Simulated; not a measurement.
# AlN: what the functional changes, part 2 of 2

Aim: hold the geometry of AlN and change the functional (LDA, PBEsol, r²SCAN), with LAPW and PAW, to see how pressure and electronic structure move. Some runs scale the volume too.

Several functionals; a database cell (COD).

### Step 8. PBEsol, LAPW, volume × 1.04

File input.yaml:

```yaml
crystal:
  lattice:
    - [0.0, 2.0040293008, 2.0040293008]
    - [2.0040293008, 0.0, 2.0040293008]
    - [2.0040293008, 2.0040293008, 0.0]
  atoms:
    - { symbol: Al, position: [0.0, 0.0, 0.0] }
    - { symbol: "N", position: [0.5, 0.5, 0.5] }
kpoints:
  mp_grid: { grid: [10, 10, 10] }
scf:
  occupations: { method: fermi_dirac, width: 0.02 }
hamiltonian:
  xc: pbesol
  pseudopotentials: { kind: all_electron, lapw: { basis_error: 0.001 } }
output:
  forces: true
  stress: true
  eigenvalues: true
```

Command:

```console
dft run input.yaml --threads 1 --pin off --max-ram 2048MiB --backend cpu --events-out ev --progress --plain --runs-dir out
```

The log of the run, shortened:

```text
LAPW: plane waves up to 9.344 Å⁻¹, error target 1.0e-3 eV per atom; small_component_spin mean_spin; N in spheres of 0.969 Å, 7 of its electrons in bands, Dirac shells []; Al in spheres of 1.035 Å, 11 of its electrons in bands, Dirac shells []
[...]
Pseudopotentials: kind: all_electron
Pseudopotential: Al, LAPW, valence charge 11, Koelling and Harmon's equation, gaussian nucleus
Pseudopotential: N, LAPW, valence charge 7, Koelling and Harmon's equation, gaussian nucleus
Functional definition: PBEsol
[...]
Crystal: 2 atoms, lattice volume = 16.097 Å³
Basis set: ecut = 332.686410735257 eV, 229 PW (Γ), exchange–correlation at level 2
Bands: 13, of which v1, the nominal top of the filled ones, is band 9 counted from 1 (8 counted from 0)
Symmetry: 48 space group operations
Space group: Fm-3m (ITA 225), of the structure as read, at distance tolerance 2.5e-5 Å
k-points: 47 of 1000
[...]
the basis was enlarged: its passes take 126.3 KiB over the memory plan, 1 of 1 planned eigensolver slots
[...]
SCF iter   7: F=-8081.912425 eV  HF=-8081.912425 eV  |F-HF|=2.91e-11  |Δ(HF+E_count)|=   3.17e-8  Δρ=9.73e-7  dr2=9.09e-11  ethr=1.29e-10  ⟨swp⟩=2.3  Hψ=1666  notcnv=0
[...]
SCF converged after 7 iterations
Free energy (F): -8081.912425 eV
[...]
E sigma→0 (E₀):  -8081.912425 eV
Fermi energy:    15.908347 eV
[...]
--- Forces (eV/Å), atoms counted from 1 ---
  atom   1  Al    -0.00000000     0.00000000     0.00000000
  atom   2  N      0.00000000    -0.00000000     0.00000000
[...]
--- Stress (GPa, compression-positive) ---
        7.674602       0.000000      -0.000000
        0.000000       7.674602       0.000000
       -0.000000       0.000000       7.674602
  P = ⅓ Tr σ = 7.6746 GPa (76.746 kbar)
--- Band table (eV; the first three rows and the last of 47) ---
  k-point 0: bands = ["-359.3388", "-87.9186", "-49.5928", "-49.5928", "-49.5928", "-4.2812", "13.5082", "13.5082", "13.5082", "19.5538", "25.6235", "25.6235", "25.6235"]
[...]
```

Run time: 4.7 s. Hardware: 1 thread of Intel Xeon Platinum 8175M at 2.50GHz (Skylake/Cascade Lake), shared host; peak memory 0.3 GiB.

Result: pressure 7.67 GPa; gap on the k mesh 4.80 eV.

### Step 9. PBEsol, PAW, volume × 1.04

Changes to input.yaml since step 8:

```diff
@@ -14,3 +14,3 @@
   xc: pbesol
-  pseudopotentials: { kind: all_electron, lapw: { basis_error: 0.001 } }
+  pseudopotentials: { kind: paw }
 output:
@@ -19 +19,2 @@
   eigenvalues: true
+  efg: { contact_densities: true }
```

Command:

```console
dft run input.yaml --threads 1 --pin off --max-ram 2048MiB --backend cpu --events-out ev --progress --plain --runs-dir out
```

The log of the run, shortened:

```text
[...]
[... 4 set-up lines as earlier in the session ...]
[...]
Crystal: 2 atoms, lattice volume = 16.097 Å³
Basis set: ecut = 420 eV, 331 PW (Γ), exchange–correlation on 40×40×40 points (8 copies of the dense FFT grid, shifted against one another)
Bands: 8, of which v1, the nominal top of the filled ones, is band 4 counted from 1 (3 counted from 0)
[... 2 set-up lines as earlier in the session ...]
k-points: 47 of 1000
[...]
SCF iter   1: F=—  HF=-905.749111 eV  |F-HF|=—  |Δ(HF+E_count)|=         —  Δρ=1.16e-2  dr2=2.05e-2  ethr=1.77e-3  ⟨swp⟩=4.7  Hψ=2621  notcnv=0
[...]
E sigma→0 (E₀):  -905.742573 eV
Fermi energy:    13.930257 eV
[...]
--- Forces (eV/Å), atoms counted from 1 ---
  atom   1  Al    -0.00000000     0.00000000     0.00000000
  atom   2  N      0.00000000    -0.00000000    -0.00000000
[...]
--- Stress (GPa, compression-positive) ---
        7.688575       0.000000       0.000000
       -0.000000       7.688575      -0.000000
       -0.000000       0.000000       7.688575
  P = ⅓ Tr σ = 7.6886 GPa (76.886 kbar)
--- PAW observables at the nuclei: V_zz in 10²¹ V/m², potentials from the cell's mean, atoms counted from 1 ---
  atom   1  Al V_zz =    -0.000000   η = 0.0000   by run symmetry: forbidden
            electrostatic potential = -1234.628005 V   contact ρ = 10037.448674 e/Å³
  atom   2  N  V_zz =    -0.000000   η = 0.0000   by run symmetry: forbidden
            electrostatic potential = -520.456725 V   contact ρ = 1402.309644 e/Å³
--- Band table (eV; the first three rows and the last of 47) ---
  k-point 0: bands = ["-6.2542", "11.5232", "11.5232", "11.5232", "17.5533", "23.5885", "23.5885", "23.5885"]
[...]
```

Run time: 1.7 s. Hardware: 1 thread of Intel Xeon Platinum 8175M at 2.50GHz (Skylake/Cascade Lake), shared host; peak memory 0.35 GiB.

Read from it: pressure 7.69 GPa; gap on the k mesh 4.81 eV.

### Step 10. r²SCAN, LAPW

File input.yaml:

```yaml
crystal:
  lattice:
    - [0.0, 1.978, 1.978]
    - [1.978, 0.0, 1.978]
    - [1.978, 1.978, 0.0]
  atoms:
    - { symbol: Al, position: [0.0, 0.0, 0.0] }
    - { symbol: "N", position: [0.5, 0.5, 0.5] }
kpoints:
  mp_grid: { grid: [10, 10, 10] }
  band_path:
    path:
      - [0.0, 0.0, 0.0]
      - [0.5, 0.0, 0.5]
      - [0.625, 0.25, 0.625]
      - [0.375, 0.375, 0.75]
      - [0.0, 0.0, 0.0]
      - [0.5, 0.5, 0.5]
      - [0.5, 0.25, 0.75]
      - [0.5, 0.0, 0.5]
    npoints: 5
scf:
  occupations: { method: fermi_dirac, width: 0.02 }
hamiltonian:
  xc: r2scan
  pseudopotentials: { kind: all_electron, lapw: { basis_error: 0.001 } }
output:
  forces: true
  stress: true
  eigenvalues: true
```

Command:

```console
dft run input.yaml --threads 1 --pin off --max-ram 2048MiB --backend cpu --events-out ev --progress --plain --runs-dir out
```

The log of the run, shortened:

```text
LAPW: plane waves up to 9.481 Å⁻¹, error target 1.0e-3 eV per atom; small_component_spin mean_spin; N in spheres of 0.955 Å, 7 of its electrons in bands, Dirac shells []; Al in spheres of 1.023 Å, 11 of its electrons in bands, Dirac shells []
[...]
[... 3 set-up lines as earlier in the session ...]
Functional definition: r2SCAN
[...]
Crystal: 2 atoms, lattice volume = 15.478 Å³
Basis set: ecut = 342.48625234995853 eV, 229 PW (Γ), exchange–correlation at level 3
Bands: 13, of which v1, the nominal top of the filled ones, is band 9 counted from 1 (8 counted from 0)
[... 2 set-up lines as earlier in the session ...]
k-points: 47 of 1000
[...]
SCF iter   7: F=-8104.377286 eV  HF=-8104.377286 eV  |F-HF|=1.25e-8  |Δ(HF+E_count)|=   1.54e-7  Δρ=4.94e-6  dr2=1.16e-9  dr2_τ=1.05e-9  ethr=9.00e-11  ⟨swp⟩=3.0  Hψ=1868  notcnv=0
[...]
NSCF: frozen V_eff on 36 k-points
SCF converged after 7 iterations
Free energy (F): -8104.377286 eV
[...]
E sigma→0 (E₀):  -8104.377286 eV
Fermi energy:    16.999902 eV
[...]
--- Forces (eV/Å), atoms counted from 1 ---
  atom   1  Al    -0.00000000     0.00000000    -0.00000000
  atom   2  N      0.00000000    -0.00000000     0.00000000
[...]
--- Stress (GPa, compression-positive) ---
       19.227233       0.000000      -0.000000
        0.000000      19.227233       0.000000
       -0.000000       0.000000      19.227233
  P = ⅓ Tr σ = 19.2272 GPa (192.272 kbar)
--- Band table (eV; the first three rows and the last of 47) ---
  k-point 0: bands = ["-364.6317", "-91.1830", "-50.8695", "-50.8695", "-50.8695", "-4.9877", "14.0422", "14.0422", "14.0422", "21.5638", "27.2427", "27.2427", "27.2427"]
[...]
```

Wall time 7.8 s (1 thread of Intel Xeon Platinum 8175M at 2.50GHz (Skylake/Cascade Lake), shared host); peak memory 0.33 GiB.

Read from it: pressure 19.23 GPa; gap 5.92 eV, indirect from Γ to X.

### Step 11. r²SCAN, PAW

Changes to input.yaml since step 10:

```diff
@@ -25,3 +25,3 @@
   xc: r2scan
-  pseudopotentials: { kind: all_electron, lapw: { basis_error: 0.001 } }
+  pseudopotentials: { kind: paw }
 output:
@@ -30 +30,2 @@
   eigenvalues: true
+  efg: { contact_densities: true }
```

Command:

```console
dft run input.yaml --threads 1 --pin off --max-ram 2048MiB --backend cpu --events-out ev --progress --plain --runs-dir out
```

The log of the run, shortened:

```text
[...]
[... 1 set-up line as earlier in the session ...]
Pseudopotential: Al, paw, valence charge 3, recommended cutoff 500 eV (meta_gga)
Pseudopotential: N, paw, valence charge 5, recommended cutoff 500 eV (meta_gga)
[... 1 set-up line as earlier in the session ...]
[...]
Crystal: 2 atoms, lattice volume = 15.478 Å³
Basis set: ecut = 500 eV, 411 PW (Γ), exchange–correlation on 96×96×96 points (64 copies of the dense FFT grid, shifted against one another)
Bands: 8, of which v1, the nominal top of the filled ones, is band 4 counted from 1 (3 counted from 0)
[... 2 set-up lines as earlier in the session ...]
k-points: 47 of 1000
[...]
SCF iter   1: F=—  HF=-927.949265 eV  |F-HF|=—  |Δ(HF+E_count)|=         —  Δρ=6.88e-3  dr2=6.65e-3  dr2_τ=1.97e-1  ethr=1.77e-3  ⟨swp⟩=5.1  Hψ=2739  notcnv=0
[...]
E sigma→0 (E₀):  -928.093117 eV
Fermi energy:    14.942056 eV
[...]
--- Forces (eV/Å), atoms counted from 1 ---
  atom   1  Al    -0.00000000     0.00000000    -0.00000000
  atom   2  N      0.00000000    -0.00000000     0.00000000
[...]
--- Stress (GPa, compression-positive) ---
       19.090850       0.000000       0.000000
       -0.000000      19.090850       0.000000
       -0.000000      -0.000000      19.090850
  P = ⅓ Tr σ = 19.0908 GPa (190.908 kbar)
--- PAW observables at the nuclei: V_zz in 10²¹ V/m², potentials from the cell's mean, atoms counted from 1 ---
  atom   1  Al V_zz =    +0.000000   η = 0.0000   by run symmetry: forbidden
            electrostatic potential = -1234.906728 V   contact ρ = 10061.085002 e/Å³
  atom   2  N  V_zz =    +0.000000   η = 0.0000   by run symmetry: forbidden
            electrostatic potential = -521.639262 V   contact ρ = 1408.529693 e/Å³
--- Band table (eV; the first three rows and the last of 47) ---
  k-point 0: bands = ["-7.0144", "11.9912", "11.9912", "11.9912", "19.4693", "25.1314", "25.1314", "25.1314"]
[...]
```

Run time: 4.3 s. Hardware: 1 thread of Intel Xeon Platinum 8175M at 2.50GHz (Skylake/Cascade Lake), shared host; peak memory 0.38 GiB.

This run gives: pressure 19.09 GPa; gap 5.90 eV, indirect from Γ to X.

### Step 12. Comparison

| run | pressure (GPa) | gap on the k mesh (eV) | SCF cycles, by the record's count |
| --- | --- | --- | --- |
| LDA, LAPW | 12.45 | 5.09 | 7 |
| LDA, PAW | 12.44 | 5.07 | 6 |
| LDA, LAPW, volume × 0.96 | 26.74 | 5.00 | 7 |
| LDA, PAW, volume × 0.96 | 26.76 | 4.98 | 6 |
| PBEsol, LAPW | 20.00 | 5.03 | 7 |
| PBEsol, PAW | 20.07 | 5.01 | 6 |
| PBEsol, LAPW, volume × 1.04 | 7.67 | 4.80 | 7 |
| PBEsol, PAW, volume × 1.04 | 7.69 | 4.81 | 6 |
| r²SCAN, LAPW | 19.23 | 5.92 | 7 |
| r²SCAN, PAW | 19.09 | 5.90 | 6 |

Highest filled and lowest empty level at the labelled points (eV from each run's valence-band top):

```csv
point,LDA top,LDA bottom,r²SCAN top,r²SCAN bottom,PBEsol top,PBEsol bottom
Γ,0.00,6.74,0.00,7.52,0.00,6.63
X,-2.98,5.09,-3.07,5.92,-3.00,5.03
U,-2.47,6.14,-2.55,7.14,-2.48,6.17
K,-2.47,6.14,-2.55,7.14,-2.48,6.17
Γ,0.00,6.74,0.00,7.52,0.00,6.63
L,-1.20,6.55,-1.27,7.35,-1.21,6.46
W,-4.12,8.63,-4.13,9.80,-4.12,8.75
X,-2.98,5.09,-3.07,5.92,-3.00,5.03
```

### Step 13. Summary of results

What follows sums up all 2 parts.

| quantity | value |
| --- | --- |
| pressure, LDA (LAPW) | 12.45 GPa |
| pressure, r²SCAN (LAPW) | 19.23 GPa |
| pressure, PBEsol (LAPW) | 20.00 GPa |
| pressure, LDA, LAPW, volume × 0.96 | 26.74 GPa |
| pressure, PBEsol, LAPW, volume × 1.04 | 7.67 GPa |
| gap, LDA | 5.09 eV |
| gap, r²SCAN | 5.92 eV |
| gap, PBEsol | 5.03 eV |

In words: LAPW pressures run LDA (12.5 GPa) < r²SCAN (19.2 GPa) < PBEsol (20.0 GPa); a lower pressure means a smaller equilibrium volume. Gaps: PBEsol 5.03, LDA 5.09, r²SCAN 5.92 eV. These are Kohn-Sham gaps; semilocal ones mostly lie below the measured gap. Over the pairs set side by side here (LDA, LDA, PBEsol, PBEsol, r²SCAN), PAW stays within 0.14 GPa of LAPW.
